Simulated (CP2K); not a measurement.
Crystal: SiC (Moissanite 3C).

```
Si C
1.0
     3.08157    0.00000    0.00000
     1.54079    2.66872    0.00000
     1.54079    0.88957    2.51609
Si C
1 1
Direct
  0.00000 0.00000 0.00000
  0.75000 0.75000 0.75000
```

Program: CP2K 2026.2. Alike in all runs: task band structure; potentials or basis POTENTIAL_UZH Si GTH-PBE-q4, C GTH-PBE-q4; TZVP-MOLOPT-PBE-GTH basis; no spin polarisation; cell as given; k mesh 10 × 10 × 10; smearing fermi-dirac 0.05 eV.

Q: Order these runs on this cell by their band gap on the k mesh, lowest first.
A. level BEEF-vdW; cutoff of the non-local correlation (Ry) 300
B. level LDA
C. level HLE16

A: B (1.41 eV), A (1.81 eV), C (2.26 eV).

Caveats: the basis of atomic orbitals isn't converged, which shifts pressures, moduli and gaps; the potentials were made for a functional far from this one (some runs); the cell as given lies far from equilibrium (some runs).

Runs at the PBE level aren't shown here.

Wall time of the runs with 2 atoms in the input: LDA band structure, 44 s; HLE16 band structure, 51 s; BEEF-vdW band structure, 78 s. They ran on one thread of Arm Neoverse V2. The times give a sense of scale, and aren't a controlled comparison. The hosts were shared with other jobs.
